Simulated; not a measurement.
GeS2:

```
CELL_PARAMETERS angstrom
3.48735 0.00000 0.00000
0.00000 3.48735 0.00000
0.00000 0.00000 11.38043
ATOMIC_POSITIONS crystal
Ge 0.50000 0.50000 0.00000
Ge 0.00000 0.00000 0.50000
S 0.50000 0.00000 0.12346
S 0.50000 0.00000 0.62346
S 0.00000 0.50000 0.37654
S 0.00000 0.50000 0.87654
```

Measurements of this composition are mostly on another form, of space group No. 14.

| Item | Value |
| --- | --- |
| Program | unnamed code |
| Task | single point |
| Functional | PBE |
| Potentials or basis | built-in PAW |
| Cutoff | 420 eV (not typed: the program's choice for these potentials) |
| k mesh | 8 × 8 × 3 |
| Occupations | fermi-dirac, width 0.05 eV |
| Spin | no spin polarisation |

On this cell: pressure 2.5 GPa; largest force 0.314 eV/Å; band gap on the k mesh 1.13 eV, indirect (least direct gap 1.38 eV).

The same run follows on a disturbed copy (atoms moved at random, drawn with an rms of 0.05 Å):

```
Ge S
1.0
     3.48735    0.00000    0.00000
     0.00000    3.48735    0.00000
     0.00000    0.00000   11.38043
Ge S
2 4
Direct
  0.49437 0.50189 0.99834
  0.99925 0.98242 0.50303
  0.50265 0.00540 0.12594
  0.49769 0.00793 0.62623
  0.99382 0.49643 0.37595
  0.99470 0.51276 0.87797
```

Problem. What changes?

Solution. The energy moves by +5.2 meV/atom; pressure 2.0 GPa; largest force 1.055 eV/Å; band gap on the k mesh 0.94 eV, indirect (least direct gap 1.23 eV).

Forces in eV/Å, atoms in the order of the input:
```
Ge   0.034  0.093  1.051
Ge  -0.062  0.400 -0.504
S   -0.047 -0.072 -0.283
S    0.036 -0.066  0.303
S    0.027 -0.331  0.197
S    0.012 -0.025 -0.765
```

Stress tensor (GPa, compression positive):
```
 2.84  0.01 -0.07
 0.01  1.03  0.38
-0.07  0.38  1.98
```

Caveats: odd divisions of the mesh miss points on the zone boundary, where band edges often lie, so the gap on the mesh can be too wide; this functional lacks dispersion, which binds the layers, so the pressure and a relaxed spacing across them are unreliable (some runs).

A k mesh can miss the band edges.

Time and hardware: of two timed runs behind this (PBE single point; inputs of 6 atoms), the shorter needed 5.1 s of wall time and the longer 18 s, on 2 threads of Arm Neoverse V1. Launch command: `dft run input.yaml --threads 2 --pin off --max-ram 5120MiB --backend cpu --events-out ev --progress --plain --runs-dir out`. The hosts were shared, so the times are rough. The program was a development build.
